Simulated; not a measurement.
Fitting the PBEsol energy curve of ErBi

```cif
data_structure
_symmetry_space_group_name_H-M 'Fm-3m'
_symmetry_Int_Tables_number 225
_cell_length_a 6.1860
_cell_length_b 6.1860
_cell_length_c 6.1860
_cell_angle_alpha 90.000
_cell_angle_beta 90.000
_cell_angle_gamma 90.000
_cell_volume 236.72
loop_
_atom_site_label
_atom_site_type_symbol
_atom_site_symmetry_multiplicity
_atom_site_Wyckoff_symbol
_atom_site_fract_x
_atom_site_fract_y
_atom_site_fract_z
_atom_site_occupancy
Bi1 Bi 4 a 0.00000 0.00000 0.00000 1
Er1 Er 4 b 0.50000 0.00000 0.00000 1
```

The cell was scaled at fixed shape and fractions and run with an electronic-structure code, all-electron LAPW, scalar-relativistic; PBEsol, k mesh 8 × 8 × 8 on the cell of 2 atoms, fermi-dirac occupations of 0.05 eV, collinear spin, ferromagnetic start, no spin-orbit coupling. Energies are those that the program minimises, any entropy of the smearing included. For a metal such a mesh isn't converged to the digits shown. The magnetic state is the one that the start led to, which needn't be the lowest. Plain semilocal runs treat an open f shell poorly.

```csv
V (Å³/atom),energy over the lowest row (meV/atom)
27.8143,52.98
28.4061,?
28.9979,18.38
29.5896,8.23
30.1814,2.24
30.7732,0.00
31.3650,1.15
```

Q: Fit the third-order Birch-Murnaghan form, give V0, B0 and B′, and predict the energy left open.

A: With y = (V0/V)^(2/3), E = E0 + (9 V0 B0/16) [(y - 1)³ B′ + (y - 1)² (6 - 4y)]. Least squares through the rows shown give V0 = 30.8589 Å³/atom, E0 = -0.04 meV, B0 = 47.14 GPa (1 eV/Å³ = 160.218 GPa) and B′ = 4.26, with a largest miss of 0.01 meV. At V = 28.4061 the form with these constants gives 33.12 meV; the run gave 33.13 meV an atom.

Run time: the PBEsol equation of state behind this (2 atoms in its input) took 15 min of wall time on 2 threads of Arm Neoverse V2. The host was shared, so the time is rough. The program was a development build.
